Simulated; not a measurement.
La3AlN:

```
La Al N
1.0
     5.09752    0.00000    0.00000
     0.00000    5.09752    0.00000
     0.00000    0.00000    5.09752
La Al N
3 1 1
Direct
  0.50000 0.00000 0.50000
  0.00000 0.50000 0.50000
  0.50000 0.50000 0.00000
  0.00000 0.00000 0.00000
  0.50000 0.50000 0.50000
```

The cell comes from a database or a generator and needn't be the stable form of this composition.

Base run:

* Program: an electronic-structure code
* Functional: r2SCAN
* Potentials or basis: built-in PAW
* Cutoff: 500 eV (not typed: the program's choice for these potentials)
* k mesh: 5 × 5 × 5
* Occupations: fermi-dirac, width 0.05 eV
* Spin: no spin polarisation

Its results: band gap on the k mesh none (metal or under the smearing width); pressure 0.2 GPa.

**Question.** The run is repeated on the same cell with these changes: functional from r2SCAN to LDA; cutoff from 500 eV (not typed: the program's choice for these potentials) to 420 eV (not typed: the program's choice for these potentials). What comes out?

**Answer.** Band gap on the k mesh none (metal or under the smearing width); pressure -4.3 GPa.

Caveats: spin-orbit coupling is left out, which moves the levels of the heavy elements; the PAW data sets come from PBE, with cores solved anew for the run's functional, which leaves a small shift of forces and pressure; the magnetic or orbital state may not be the lowest (some runs).

Wall times with 5 atoms in the input: LDA band structure, 24 s; r2SCAN band structure, 27 s. They ran on 2 threads of Intel Xeon at 2.5 GHz (Skylake/Cascade Lake). Launch command: `dft run input.yaml --threads 2 --pin off --max-ram 5632MiB --backend cpu --events-out ev --progress --plain --runs-dir out`. This isn't a like-for-like benchmark. The hosts were shared, and the program was a development build.
